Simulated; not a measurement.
# How the vibrations of TiZn₃ change with volume

The calculation used DFT LDA, scalar-relativistic, plane waves, PAW. Cutoff 420 eV, 12×12×12 k-points (Γ-centred), Fermi-Dirac smearing of 0.15 eV. No spin polarisation. Phonons by linear response, acoustic sum rule imposed.

The cell, relaxed at this level:
```
CELL_PARAMETERS angstrom
3.80805 0.00000 0.00000
0.00000 3.80805 0.00000
0.00000 0.00000 3.80805
ATOMIC_POSITIONS crystal
Ti 0.00000 0.00000 0.00000
Zn 0.00000 0.50000 0.50000
Zn 0.50000 0.00000 0.50000
Zn 0.50000 0.50000 0.00000
```

In a metal, frequencies depend on the k mesh and the smearing, soft modes most.

Cells at 0.98 and 1.02 times the equilibrium volume were relaxed in shape and atoms as far as symmetry leaves them free; γ = −d ln ν / d ln V, modes matched by rank.

(1) Give the optical frequencies at Γ (cm⁻¹) at the three volumes and the mode Grüneisen parameters.

(2) What pressures hold the two strained cells, and what bulk modulus follows?

## Answers

(1)
```
0.98 V    V  1.02 V     γ  degeneracy
   154  148     142  2.02           3
   161  155     149  1.88           3
   283  273     264  1.78           3
```

(2) 2.66 GPa at 0.98 V and -2.38 GPa at 1.02 V, so B = −dP/d ln V ≈ 126 GPa.

Cost: 6 runs of about 12 core-minutes in all, on Arm Neoverse V2 (shared hosts).